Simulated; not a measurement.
Li2S:

```xyz
3
Lattice="0.0000 2.8445 2.8445 2.8445 0.0000 2.8445 2.8445 2.8445 0.0000" Properties=species:S:1:pos:R:3 pbc="T T T"
S     0.0000    0.0000    0.0000
Li    4.2668    4.2668    4.2668
Li    1.4223    1.4223    1.4223
```

Base run:

```yaml
Program: an electronic-structure code
Functional: r2SCAN
Potentials_or_basis: all-electron LAPW, scalar-relativistic
Cutoff: 152 eV
Density_cutoff: 608 eV
Basis_error_allowed: 0.002 eV/atom
k_mesh: 8 × 8 × 8
Occupations: fermi-dirac, width 0.05 eV
Spin: no spin polarisation
```

Its results: band gap on the k mesh 3.88 eV, indirect (least direct gap 4.96 eV); pressure 0.0 GPa.

Task: The run is repeated on the same cell with these changes: functional from r2SCAN to LDA. What comes out?

Result: Band gap on the k mesh 3.17 eV, indirect (least direct gap 4.08 eV); pressure -2.6 GPa.

r2SCAN gives the wider gap, since meta-GGAs in the generalised Kohn-Sham scheme recover part of the derivative discontinuity.

Not every run made on this cell is shown here.

Wall-clock times with 3 atoms in the input: LDA band structure, 2.2 s; r2SCAN band structure, 2.6 s. They ran on 2 threads of Intel Xeon Platinum 8375C (Ice Lake). The times give a sense of scale, and aren't a controlled comparison. The hosts were shared, and the program was a development build.
